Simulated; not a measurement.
Write the native input for the program that does the following.

```
Task                : single point
Functional          : PBEsol
Potentials or basis : all-electron LAPW, scalar-relativistic
Cutoff              : 281 eV (chosen from the basis error)
Basis error allowed : 0.001 eV/atom
k mesh              : 7 × 7 × 5
Occupations         : fermi-dirac, width 0.05 eV
Spin                : collinear spin, ferromagnetic start
Starting moments    : [0.0, 0.0, 4.0, 4.0, 0.0, 0.0] μB
```

The system is MnAlGe.

```
Ge Mn Al
1.0
     3.91400    0.00000    0.00000
     0.00000    3.91400    0.00000
     0.00000    0.00000    5.93300
Ge Mn Al
2 2 2
Direct
  0.00000 0.50000 0.72000
  0.50000 0.00000 0.28000
  0.50000 0.50000 0.00000
  0.00000 0.00000 0.00000
  0.00000 0.50000 0.27300
  0.50000 0.00000 0.72700
```

The input as run:

input.yaml

```yaml
crystal:
  lattice:
    - [3.914, 0.0, 0.0]
    - [0.0, 3.914, 0.0]
    - [0.0, 0.0, 5.933]
  atoms:
    - { symbol: Ge, position: [0.0, 0.5, 0.72] }
    - { symbol: Ge, position: [0.5, 0.0, 0.28] }
    - { symbol: Mn, position: [0.5, 0.5, 0.0], spin: 4.0 }
    - { symbol: Mn, position: [0.0, 0.0, 0.0], spin: 4.0 }
    - { symbol: Al, position: [0.0, 0.5, 0.273] }
    - { symbol: Al, position: [0.5, 0.0, 0.727] }
kpoints:
  mp_grid: { grid: [7, 7, 5] }
scf:
  occupations: { method: fermi_dirac, width: 0.05 }
hamiltonian:
  xc: pbesol
  pseudopotentials: { kind: all_electron, lapw: { basis_error: 0.001 } }
magnetization:
  spin_polarized: true
output:
  forces: true
  stress: true
  eigenvalues: true
  populations: true
```

Potentials or basis: all-electron LAPW, scalar-relativistic.

Command:

```bash
$ dft run input.yaml --threads 4 --pin off --max-ram 14336MiB --backend cpu --events-out ev --progress --plain --runs-dir out
```

Results of the run:

```json
{"Pressure": "-5.5 GPa", "Largest force": "0.762 eV/Å", "Band gap on the k mesh": "none (metal or under the smearing width)", "Net moment": "3.45 μB per cell", "Absolute moment": "3.93 μB per cell", "Site moments": "Ge -0.06; Mn +1.80; Al -0.02 μB", "Loewdin charges": "Ge -0.25; Mn +0.51; Al -0.07 e"}
```

Caveat: the atomic charges don't sum to the cell's charge.

Wall time 96 s on 4 threads of AMD EPYC 7R43 64-Core Processor (Zen 3), on a shared host, peak memory 1 GiB.
